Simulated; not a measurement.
Structure from Materials Project entry mp-2673 (possibly hypothetical), not relaxed further.

A run on YbPb: DFT, LDA, all-electron LAPW, scalar-relativistic. The input:

```yaml
crystal:
  lattice:
    - [3.564859, 0.0, 0.0]
    - [0.0, 3.564859, 0.0]
    - [0.0, 0.0, 4.581978]
  atoms:
    - { symbol: Yb, position: [0.5, 0.5, 0.5] }
    - { symbol: Pb, position: [0.0, 0.0, 0.0] }
kpoints:
  mp_grid: { grid: [12, 12, 9] }
scf:
  occupations: { method: fermi_dirac, width: 0.03 }
hamiltonian:
  xc: lda
  pseudopotentials:
    kind: all_electron
    lapw: { basis_error: 0.0005, muffin_tin_radii: { Pb: 1.908, Yb: 1.908 } }
output:
  forces: true
  stress: true
  eigenvalues: true
```

Is the run sound, and if not, why?

No. The program refused the input. The typed spheres overlap: twice 1.908 Å exceeds the shortest distance, 3.406 Å; smaller radii, or none typed, cure it. It says:
```
Error: `kind: all_electron` solves this crystal on LAPW (the input types lapw, or this build lists no dataset of some species for it), and no LAPW basis is found for it: the given muffin-tin radii of Yb and Yb, or the smallest supported ones, add up to 3.816 Å, and 3.565 Å are free between these atoms; give smaller radii, or leave one out; where each species has a listed dataset, leave lapw and dirac_shells out and run without spin–orbit coupling, or set another kind (and leave the keys of all_electron out)
```
 The same cell converged in the base run, which differs by not having this change: all sphere radii typed as 1.908 A.
